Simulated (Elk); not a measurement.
# Ge (Fd-3m) in Elk: a series of runs

Runs on Ge. Level: LDA. Tasks: equation of state.

Program: Elk 11.2.3 (patched build). These are calculated values, not measurements. Logs are shortened: lines on timing, memory, paths and dates and some standing lists are left out, and cuts for length are marked.

**What was measured.**

From “Sub-monolayer structures of Ag overlayers on Ge(111): experimental observations and first-principles study”, 2019, arxiv:1908.00180, for a bulk crystal of Ge: bulk modulus 75.8 GPa.

The results are compared with them further down.

### 1 Starting point

It takes space group Fd-3m (No. 227, cubic). The conventional cell has a = 5.658 Å, b = 5.658 Å, c = 5.658 Å, α = 90.00°, β = 90.00°, γ = 90.00°. Ge (site symmetry -43m) has 4 Ge at 2.45 Å as nearest neighbours.

### 2 Equation of state, LDA, 21.28 Å³/atom (volume scaled by 0.94)

The input, elk.in:

```
tasks
  0

xctype
  3

rgkmax
  10.0

gmaxvr
  20.0

lmaxapw
  10

lmaxo
  8

nrmtscf
  1.5

nxlo
  2

lorbcnd
  .true.

nempty
  8

epspot
  1e-06

epsengy
  1e-05

maxscl
  120

stype
  3

swidth
  0.001837466

tforce
  .true.

sppath
  './'

avec
  0.00000000000 5.23673522159 5.23673522159
  5.23673522159 0.00000000000 5.23673522159
  5.23673522159 5.23673522159 0.00000000000

atoms
  1
  'Ge.in'
  2
  0.7500000000 0.7500000000 0.7500000000   0.000 0.000 0.000
  0.5000000000 0.5000000000 0.5000000000   0.000 0.000 0.000

ngridk
  8 8 8
```

The input, Ge.in:

```
 'Ge'                                       : spsymb
 'germanium'                                : spname
  -32.0000                                  : spzn
   132414.6196                              : spmass
  0.353553E-06    2.1600    46.1060    500    : rminsp, rmt, rmaxsp, nrmt
  12                                        : nstsp
   1   0   1   2.00000  T                   : nsp, lsp, ksp, occsp, spcore
   2   0   1   2.00000  T
   2   1   1   2.00000  T
   2   1   2   4.00000  T
   3   0   1   2.00000  T
   3   1   1   2.00000  T
   3   1   2   4.00000  T
   3   2   2   4.00000  F
   3   2   3   6.00000  F
   4   0   1   2.00000  F
   4   1   1   1.00000  F
   4   1   2   1.00000  F
   1                                        : apword
    0.1500   0  F                           : apwe0, apwdm, apwve
   0                                        : nlx
   5                                        : nlorb
   0   2                                    : lorbl, lorbord
    0.1500   0  F                           : lorbe0, lorbdm, lorbve
    0.1500   1  F
   1   2                                    : lorbl, lorbord
    0.1500   0  F                           : lorbe0, lorbdm, lorbve
    0.1500   1  F
   2   2                                    : lorbl, lorbord
    0.1500   0  F                           : lorbe0, lorbdm, lorbve
    0.1500   1  F
   2   2                                    : lorbl, lorbord
    0.1500   0  F                           : lorbe0, lorbdm, lorbve
   -1.0759   0  T
   0   2                                    : lorbl, lorbord
    0.1500   0  F                           : lorbe0, lorbdm, lorbve
   -0.4380   0  T
```

Potentials or basis: APW+lo converged.

Run with:

```bash
OMP_NUM_THREADS=2 elk
```

INFO.OUT:

```text
┌─────────────────────────┐
│ Elk code version 11.2.3 │
└─────────────────────────┘

All units are atomic (Hartree, Bohr, etc.)

┌─────────────────────────────────────────────────┐
│ Ground-state run starting from atomic densities │
└─────────────────────────────────────────────────┘

Lattice vectors :
   0.000000000       5.236735222       5.236735222
   5.236735222       0.000000000       5.236735222
   5.236735222       5.236735222       0.000000000

Reciprocal lattice vectors :
 -0.5999143590      0.5999143590      0.5999143590
  0.5999143590     -0.5999143590      0.5999143590
  0.5999143590      0.5999143590     -0.5999143590

Unit cell volume      :    287.2181252
Brillouin zone volume :   0.8636300836

Muffin-tin inner radius fraction :   0.1000000000E-01

Nuclei treated as point charges

Species : 1 (Ge)
 parameters loaded from : Ge.in
 name : germanium
 nuclear charge    :   -32.00000000
 electronic charge :    32.00000000
 atomic mass :    132414.6196
 muffin-tin radius :    2.160000000
 number of radial points in muffin-tin :    749
 inner part over the whole radius :   0.9973885228E-02
 number on inner part of muffin-tin    :    534
 approximate nuclear radius :   0.7637961215E-04
 number of mesh points to nuclear radius :    271
 atomic positions (lattice), magnetic fields (Cartesian) :
  1 :   0.12500000  0.12500000  0.12500000    0.00000000  0.00000000  0.00000000
  2 :  -0.12500000 -0.12500000 -0.12500000    0.00000000  0.00000000  0.00000000

Total number of atoms per unit cell :    2
Total muffin-tin volume :    84.42670858
 ratio of muffin-tin to unit cell volume :   0.2939463118

Spin treatment :
 spin-unpolarised

Number of Bravais lattice symmetries :   48
Number of crystal symmetries         :   48
Crystal has inversion symmetry
Real symmetric eigensolver will be used

k-point grid :      8     8     8
k-point offset :    0.000000000       0.000000000       0.000000000
k-point set is reduced with full crystal symmetry group
Total number of k-points :       29

Muffin-tin radius times maximum |G+k| :    10.00000000
 using average radius
Maximum |G+k| for APW functions       :    4.629629630
Maximum (1/2)|G+k|²                   :    10.71673525
Maximum |G| for potential and density :    20.00000000
Constant for pseudocharge density :   11
 order of it for each species :   18
 order of it for pair densities of each species (exact exchange by exxq0 0: 20) :   18
Radial integration step length :    1

G-vector grid sizes :     48    48    48
Number of G-vectors :    38781

Maximum angular momentum used for
 APW functions            :   10
 outer part of muffin-tin :    8
 inner part of muffin-tin :    2

Total nuclear charge    :   -64.00000000
Total core charge       :    36.00000000
Total valence charge    :    28.00000000
Total excess charge     :    0.000000000
Total electronic charge :    64.00000000

Effective Wigner radius, rₛ :    1.023248429

Number of empty states         :     16
Total number of valence states :     31
Total number of core states    :     36

Conduction state local-orbitals added automatically
Third-order local-orbitals added for an l without core states : F
Total number of local-orbitals :    224

Exchange-correlation functional :      3     0     0
 Perdew-Wang/Ceperley-Alder, Phys. Rev. B 45, 13244 (1992)
 gradient requirement :    0
 local density approximation (LDA)

Smearing type :    3
[... 16 lines left out ...]

Energies :
 Fermi                       :     0.13833069361721
 sum of occupied eigenvalues :     -2417.2070066101
 electron kinetic            :      4278.0365151360
 core electron kinetic       :      3963.6671196021
 Coulomb                     :     -8317.1664522138
 Coulomb potential           :     -6487.6983343039
 nuclear-nuclear             :     -526.67176817154
 electron-nuclear            :     -9103.8065403737
 Madelung                    :     -5073.3172850619
 xc potential                :     -207.54518744226
 exchange                    :     -147.83712086888
 correlation                 :     -5.7518051111526
 electron entropic           :    -0.36611229373787E-05
 total energy                :     -4192.7188667189

Density of states at Fermi energy :   0.1885790086
 (states/Hartree/unit cell)

Estimated indirect band gap :   0.1643069949E-01
 from k-point 1 to k-point 5
Estimated direct band gap   :   0.1730398012E-01
 at k-point 1

Charges :
 core                        :    36.00000000
 valence                     :    28.00000000
 interstitial                :    3.806017544
 muffin-tins (core leakage)
  species : 1 (Ge)
   atom 1                    :    30.09699123     (  0.1388613339E-02)
   atom 2                    :    30.09699123     (  0.1388613339E-02)
 total in muffin-tins        :    60.19398246
 total calculated charge     :    63.99727248
 total charge                :    64.00000000
 error                       :   0.2727522324E-02

┌─────────────────┐
│ Loop number : 2 │
└─────────────────┘

Energies :
 Fermi                       :     0.13916406364953
 sum of occupied eigenvalues :     -2417.1677280829
 electron kinetic            :      4278.0386437431
 core electron kinetic       :      3963.6584684047
 Coulomb                     :     -8317.1911240285
 Coulomb potential           :     -6487.7022079516
 nuclear-nuclear             :     -526.67176817154
 electron-nuclear            :     -9103.8526157583
 Madelung                    :     -5073.3400200527
 xc potential                :     -207.50416387439
 exchange                    :     -147.83845110646
 correlation                 :     -5.7518223278152
 electron entropic           :    -0.37256413507785E-05
 total energy                :     -4192.7427574453

Density of states at Fermi energy :   0.1925787675
 (states/Hartree/unit cell)

Estimated indirect band gap :   0.1634603129E-01
 from k-point 1 to k-point 5
Estimated direct band gap   :   0.1726849427E-01
 at k-point 1

Charges :
 core                        :    36.00000000
 valence                     :    28.00000000
 interstitial                :    3.806617304
 muffin-tins (core leakage)
  species : 1 (Ge)
   atom 1                    :    30.09669135     (  0.1388030155E-02)
   atom 2                    :    30.09669135     (  0.1388030155E-02)
 total in muffin-tins        :    60.19338270
 total calculated charge     :    63.99727354
 total charge                :    64.00000000
 error                       :   0.2726464876E-02

RMS change in Kohn-Sham potential (target) :   0.4398543344E-01 (  0.1000000000E-05)
Absolute change in total energy (target)   :   0.2389072637E-01 (  0.1000000000E-04)

[... 12 loops left out; their totals and residuals stand in TOTENERGY.OUT and RMSDVS.OUT ...]

┌──────────────────┐
│ Loop number : 15 │
└──────────────────┘

Energies :
 Fermi                       :     0.22834489096330
 sum of occupied eigenvalues :     -2412.1260407304
 electron kinetic            :      4279.4256701576
 core electron kinetic       :      3964.0274521640
 Coulomb                     :     -8318.1593275569
 Coulomb potential           :     -6488.0528007307
 nuclear-nuclear             :     -526.67176817154
 electron-nuclear            :     -9105.5256435234
 Madelung                    :     -5074.1329271916
 xc potential                :     -203.49891015737
 exchange                    :     -147.88984365761
 correlation                 :     -5.7520773546188
 electron entropic           :    -0.16974424188860E-04
 total energy                :     -4192.3755953859

Density of states at Fermi energy :    1.242660457
 (states/Hartree/unit cell)

Estimated indirect band gap :   0.8826290698E-02
 from k-point 1 to k-point 5
Estimated direct band gap   :   0.1404623584E-01
 at k-point 1

Charges :
 core                        :    36.00000000
 valence                     :    28.00000000
 interstitial                :    3.865099847
 muffin-tins (core leakage)
  species : 1 (Ge)
   atom 1                    :    30.06745008     (  0.1344929618E-02)
   atom 2                    :    30.06745008     (  0.1344929618E-02)
 total in muffin-tins        :    60.13490015
 total calculated charge     :    63.99735074
 total charge                :    64.00000000
 error                       :   0.2649263920E-02

RMS change in Kohn-Sham potential (target) :   0.5705505764E-08 (  0.1000000000E-05)
Absolute change in total energy (target)   :   0.5739828339E-05 (  0.1000000000E-04)

Convergence targets achieved

┌──────────────────┐
│ Loop number : 16 │
└──────────────────┘

Energies :
 Fermi                       :     0.22834489277427
 sum of occupied eigenvalues :     -2412.1260408157
 electron kinetic            :      4279.4256699722
 core electron kinetic       :      3964.0274520636
 Coulomb                     :     -8318.1593274453
 Coulomb potential           :     -6488.0528007371
 nuclear-nuclear             :     -526.67176817154
 electron-nuclear            :     -9105.5256433400
 Madelung                    :     -5074.1329270767
 xc potential                :     -203.49891005081
 exchange                    :     -147.88984365610
 correlation                 :     -5.7520773545251
 electron entropic           :    -0.16974430822418E-04
 total energy                :     -4192.3755954581

Density of states at Fermi energy :    1.242661065
 (states/Hartree/unit cell)

Estimated indirect band gap :   0.8826288586E-02
 from k-point 1 to k-point 5
Estimated direct band gap   :   0.1404623416E-01
 at k-point 1

Charges :
 core                        :    36.00000000
 valence                     :    28.00000000
 interstitial                :    3.865099862
 muffin-tins (core leakage)
  species : 1 (Ge)
   atom 1                    :    30.06745007     (  0.1344929602E-02)
   atom 2                    :    30.06745007     (  0.1344929602E-02)
 total in muffin-tins        :    60.13490014
 total calculated charge     :    63.99735074
 total charge                :    64.00000000
 error                       :   0.2649263891E-02

┌──────────────────────────────┐
│ Self-consistent loop stopped │
└──────────────────────────────┘

Warning : core states of species 1 leak from the muffin-tin :   0.1344929602E-02

Wrote STATE.OUT

Forces :
 species :    1 (Ge)
  atom :    1
   Hellmann-Feynman          :     0.00000000    0.00000000    0.00000000
   IBS                       :    -0.00000000   -0.00000000   -0.00000000
   total force               :    -0.00000000   -0.00000000   -0.00000000
   total magnitude           :     0.00000000
  atom :    2
   Hellmann-Feynman          :    -0.00000000    0.00000000    0.00000000
   IBS                       :     0.00000000   -0.00000000    0.00000000
   total force               :     0.00000000    0.00000000    0.00000000
   total magnitude           :     0.00000000
```

Wall time 53 s (2 threads of Arm Neoverse V1, shared host); peak memory 0.21 GiB.

Results:

| Quantity | Value |
| --- | --- |
| Free energy | -114080.3516 eV |
| Band gap on the k mesh | 0.24 eV, indirect (least direct gap 0.38 eV) |

Caveat: some core charge leaks from the spheres.

### 3 Equation of state, LDA, 21.73 Å³/atom (volume scaled by 0.96)

elk.in, as its differences from that of step 2:

```diff
@@ -52,5 +52,5 @@
 avec
-  0.00000000000 5.23673522159 5.23673522159
-  5.23673522159 0.00000000000 5.23673522159
-  5.23673522159 5.23673522159 0.00000000000
+  0.00000000000 5.27361485378 5.27361485378
+  5.27361485378 0.00000000000 5.27361485378
+  5.27361485378 5.27361485378 0.00000000000
```

Ge.in is that of step 2.

Potentials or basis: APW+lo converged.

Run with:

```bash
OMP_NUM_THREADS=2 elk
```

Wall time 54 s (2 threads of Arm Neoverse V1, shared host); peak memory 0.21 GiB.

It converged, with:

```yaml
Free_energy: -114080.3657 eV
Band_gap_on_the_k_mesh: 0.17 eV, indirect (least direct gap 0.18 eV)
```

Caveat: some core charge leaks from the spheres.

### 4 Equation of state, LDA, 22.19 Å³/atom (volume scaled by 0.98)

elk.in, as its differences from that of step 3:

```diff
@@ -52,5 +52,5 @@
 avec
-  0.00000000000 5.27361485378 5.27361485378
-  5.27361485378 0.00000000000 5.27361485378
-  5.27361485378 5.27361485378 0.00000000000
+  0.00000000000 5.30998576073 5.30998576073
+  5.30998576073 0.00000000000 5.30998576073
+  5.30998576073 5.30998576073 0.00000000000
```

Ge.in is that of step 3.

Run with:

```bash
OMP_NUM_THREADS=2 elk
```

Wall time 56 s (2 threads of Arm Neoverse V1, shared host); peak memory 0.21 GiB.

It converged, with:

```yaml
Free_energy: -114080.3705 eV
Band_gap_on_the_k_mesh: none (metal or under the smearing width)
Density_of_states_at_the_Fermi_level: 0.12 states/eV per cell
```

Caveat: some core charge leaks from the spheres.

### 5 Equation of state, LDA, 22.64 Å³/atom

elk.in, as its differences from that of step 4:

```diff
@@ -52,5 +52,5 @@
 avec
-  0.00000000000 5.30998576073 5.30998576073
-  5.30998576073 0.00000000000 5.30998576073
-  5.30998576073 5.30998576073 0.00000000000
+  0.00000000000 5.34586513122 5.34586513122
+  5.34586513122 0.00000000000 5.34586513122
+  5.34586513122 5.34586513122 0.00000000000
```

Ge.in is that of step 4.

Run with:

```bash
OMP_NUM_THREADS=2 elk
```

Run time: 57 s. Hardware: 2 threads of Arm Neoverse V1, shared host; peak memory 0.21 GiB.

It converged, with:

- Free energy: -114080.3672 eV
- Band gap on the k mesh: none (metal or under the smearing width)
- Density of states at the Fermi level: 0.12 states/eV per cell

Caveat: some core charge leaks from the spheres.

### 6 Equation of state, LDA, 23.09 Å³/atom (volume scaled by 1.02)

elk.in, as its differences from that of step 5:

```diff
@@ -52,5 +52,5 @@
 avec
-  0.00000000000 5.34586513122 5.34586513122
-  5.34586513122 0.00000000000 5.34586513122
-  5.34586513122 5.34586513122 0.00000000000
+  0.00000000000 5.38126924332 5.38126924332
+  5.38126924332 0.00000000000 5.38126924332
+  5.38126924332 5.38126924332 0.00000000000
```

Ge.in is that of step 5.

Potentials or basis: APW+lo converged.

Run with:

```bash
OMP_NUM_THREADS=2 elk
```

Run time: 57 s. Hardware: 2 threads of Arm Neoverse V1, shared host; peak memory 0.22 GiB.

Results (log left out):

| Quantity | Value |
| --- | --- |
| Free energy | -114080.3567 eV |
| Band gap on the k mesh | none (metal or under the smearing width) |
| Density of states at the Fermi level | 0.13 states/eV per cell |

Caveat: some core charge leaks from the spheres.

### 7 Equation of state, LDA, 23.54 Å³/atom (volume scaled by 1.04)

elk.in, as its differences from that of step 6:

```diff
@@ -52,5 +52,5 @@
 avec
-  0.00000000000 5.38126924332 5.38126924332
-  5.38126924332 0.00000000000 5.38126924332
-  5.38126924332 5.38126924332 0.00000000000
+  0.00000000000 5.41621352932 5.41621352932
+  5.41621352932 0.00000000000 5.41621352932
+  5.41621352932 5.41621352932 0.00000000000
```

Ge.in is that of step 6.

Run with:

```bash
OMP_NUM_THREADS=2 elk
```

Wall time 58 s (2 threads of Arm Neoverse V1, shared host); peak memory 0.22 GiB.

Results (log left out):

- Free energy: -114080.3395 eV
- Band gap on the k mesh: none (metal or under the smearing width)
- Density of states at the Fermi level: 0.14 states/eV per cell

Caveat: some core charge leaks from the spheres.

### 8 Equation of state, LDA, 24.00 Å³/atom (volume scaled by 1.06)

elk.in, as its differences from that of step 7:

```diff
@@ -52,5 +52,5 @@
 avec
-  0.00000000000 5.41621352932 5.41621352932
-  5.41621352932 0.00000000000 5.41621352932
-  5.41621352932 5.41621352932 0.00000000000
+  0.00000000000 5.45071263477 5.45071263477
+  5.45071263477 0.00000000000 5.45071263477
+  5.45071263477 5.45071263477 0.00000000000
```

Ge.in is that of step 7.

Run with:

```bash
OMP_NUM_THREADS=2 elk
```

Wall time 59 s (2 threads of Arm Neoverse V1, shared host); peak memory 0.22 GiB.

It converged, with:

* Free energy: -114080.3164 eV
* Band gap on the k mesh: none (metal or under the smearing width)
* Density of states at the Fermi level: 0.17 states/eV per cell

Caveat: some core charge leaks from the spheres.

### 9 Equation of state, LDA

Potentials or basis: APW+lo converged.

This step only gathers the single runs of the series.

What came out:

```yaml
Equilibrium_volume: 22.22 Å³/atom
Bulk_modulus: 70 GPa
Pressure_derivative_of_the_bulk_modulus: 4.3
```

Energy against volume, from the lowest point:
```
volume (Å³/atom)  energy (meV/atom)
          21.281               9.42
          21.733               2.39
          22.186               0.00
          22.639               1.61
          23.092               6.88
          23.545              15.48
          23.997              27.02
```

### 10 How close it comes

Step 9. Measured bulk modulus of Ge: 75.8 GPa (quoted in “Sub-monolayer structures of Ag overlayers on Ge(111): experimental observations and first-principles study”, 2019, arxiv:1908.00180). This calculation gives 70 GPa (-7.5 %). The fit is for a static lattice scaled at fixed shape and fixed fractional positions. The cell as given is a measured one (22.64 Å³/atom); LDA puts the equilibrium volume -1.8 % from it, thermal expansion not counted.
